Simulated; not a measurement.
# Fixed-spin-moment curve of GdCoC2 (Amm2)

Geometry: a structure from the Materials Project; nothing is relaxed.

Functional, mesh and filling: PBEsol, 8×8×8 k mesh, Fermi–Dirac smearing of 0.05 eV. PAW means the program on its default frozen-core files; LAPW is all-electron LAPW. Site moments are integrated in spheres about the atoms, whose radii differ between the methods.

The reference run was typed so:

```yaml
crystal:
  lattice:
    - [3.64299258, 0.0, 0.0]
    - [0.0, 2.241891455, 3.00195004]
    - [0.0, -2.241891455, 3.00195004]
  atoms:
    - { symbol: Gd, position: [0.0, 0.00388472, 0.00388472], spin: -7.0 }
    - { symbol: Co, position: [0.5, 0.38828412, 0.38828412] }
    - { symbol: C, position: [0.5, 0.84968538, 0.54313322] }
    - { symbol: C, position: [0.5, 0.54313322, 0.84968538] }
magnetization:
  spin_polarized: true
kpoints:
  mp_grid: { grid: [8, 8, 8] }
scf:
  occupations: { method: fermi_dirac, width: 0.05 }
hamiltonian:
  xc: pbesol
  pseudopotentials: { kind: paw }
output:
  forces: true
  stress: true
  eigenvalues: true
  populations: true
  dos: { projected: true, de: 0.1, e_range: [-8, 5] }
  write_density: true
  write_potential: true
  elf: true
  volumetric_format: npy
```

Command: `dft run input.yaml --threads 2 --pin off --max-ram 6144MiB --backend cpu --events-out ev --progress --plain --runs-dir out`

The input for «total moment held at 8.37 μB» by PAW differs from it in these lines, output keys apart:

```diff
-    - { symbol: Gd, position: [0.0, 0.00388472, 0.00388472], spin: -7.0 }
+    - { symbol: Gd, position: [0.0, 0.00388472, 0.00388472], spin: 8.37 }
+  initial_magnetization: 8.37
+  spin_locking: { lock_magnetization: hard }
```

The input for «total moment held at 8.37 μB» by LAPW differs from it in these lines, output keys apart:

```diff
-    - { symbol: Gd, position: [0.0, 0.00388472, 0.00388472], spin: -7.0 }
+    - { symbol: Gd, position: [0.0, 0.00388472, 0.00388472], spin: 8.37 }
+  initial_magnetization: 8.37
+  spin_locking: { lock_magnetization: hard }
-  pseudopotentials: { kind: paw }
+  pseudopotentials: { kind: all_electron, lapw: { basis_error: 0.001 } }
```

The total moment M of the cell is held by giving each spin its own Fermi level. Half their difference over μB is the field that would hold M, so μB·B = dF/dM. Energies count from each method's free run. The held moment starts on the atoms that carry the free run's moments.

The free PAW run: Site moments (μB): Gd1 -6.86, Co2 0.00, C3 0.01, C4 0.01. Cell moment -6.98 μB.

```csv
M (μB/cell),ΔF PAW (meV/cell),ΔF LAPW (meV/cell),"B, PAW (T)","largest site moment, PAW (μB)","pressure, PAW (GPa)"
5.93,+242.5,–,?,6.79,-3.2
7.68,+98.6,–,?,6.89,-3.5
8.37,+385.2,+383.7,+9258,6.96,-2.3
9.42,+1232.0,+1230.9,+19012,7.07,1.5
```

Fill in "B, PAW (T)" for the row "5.93".

-7718.

Fill in "B, PAW (T)" for the row "7.68".

+4889.

Against an unpolarised PAW run, spin polarisation gains 1850.9 meV per atom; the pressure goes from -7.7 to -4.3 GPa.

Check μB·B = dF/dM between M = 8.37 and 9.42 μB with the PAW numbers.

ΔF/ΔM = +846.8 meV / 1.05 = +806.5 meV per μB, which is +13933 T with μB = 0.05788 meV/T. The mean of the two holding fields is +14135 T. The slope equals the mean of B over the step, so the two agree where B(M) is nearly straight between its ends, and here they lie within a tenth of each other.

The PAW files were made with PBE; the program remakes their cores once for the run's functional and then keeps them frozen. Without U a semilocal functional puts the f levels too near the Fermi level, which can change moments and the order of magnetic states; site and cell moments are spin moments. Spin–orbit coupling is left out although heavy atoms are present. In at least one run the program's final test of stability wasn't made or came to no verdict. With open f shells a run can end in a state that isn't the lowest. None of this fixes the real material's magnetic order: only patterns that fit the cell were computed, without spin fluctuations and on one mesh and smearing, with a functional that can overstate moments. Left out because they would open the f shell, whose fillings are many: PAW, total moment held at 0 μB; PAW, total moment held at 1.74 μB; PAW, total moment held at 3.49 μB; LAPW, total moment held at 3.49 μB; and 1 more.

Run times: 9 timed runs behind this (inputs of 4 atoms) took 17 s to 12 min of wall time each (median 69 s), on 2 threads of Arm Neoverse V1. The hosts were shared, and the program was a development build.
